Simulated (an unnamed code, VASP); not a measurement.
MgSb in VASP and in the unnamed code

```
Mg Sb
1.0
     0.00000    2.93689    2.93689
     2.93689    0.00000    2.93689
     2.93689    2.93689    0.00000
Mg Sb
1 1
Direct
  0.00000 0.00000 0.00000
  0.50000 0.50000 0.50000
```

Alike in both runs: functional PBEsol; k mesh 12 × 12 × 12; occupations gaussian, width 0.1 eV; no spin polarisation.

The unnamed code relaxed the structure, and its values are those at the end. VASP's run is a single point on that final structure, the one shown.

```csv
,VASP,unnamed code
version,VASP 6.6.1,unnamed code
potentials or method,"VASP PAW PBE potentials, release 64 (Mg, Sb)","scalar-relativistic, plane waves, PAW"
plane-wave cutoff (eV),520,420
valence electrons in the cell,7,25
```

```csv
,VASP,unnamed code,unnamed code less VASP
gap on the k mesh at the Fermi level (eV),none,none,-
pressure (GPa),0.1,0.0,-0.08
```

A gap of «none» marks a metal or a gap that the smearing closes. With one functional, cell and mesh, what is left measures potentials, basis and numerics. The two sets of potentials don't hold the same shells in valence.

Caveats: the PAW data sets were made with another functional, which shifts forces and pressure a little (VASP). The runs have no spin-orbit coupling, so splittings on Sb are missing.

How long it took:

|  | VASP | unnamed code |
| --- | --- | --- |
| wall time | not given | 24 s |
| run on | 1 core | 1 thread |
| processor | Intel Xeon 6975P-C (Granite Rapids) | Arm Neoverse N1 |
| launch command | `mpirun -np 1 vasp_std > vasp.out` | `dft run input.yaml --threads 1 --pin off --max-ram 2560MiB --backend cpu --events-out ev --progress --plain --runs-dir out` |

Each run was timed once on a host shared with other jobs, which can slow it. The unnamed code's time covers its whole relaxation, of 4 steps. The unnamed code was a development build. These times show the scale of the cost.
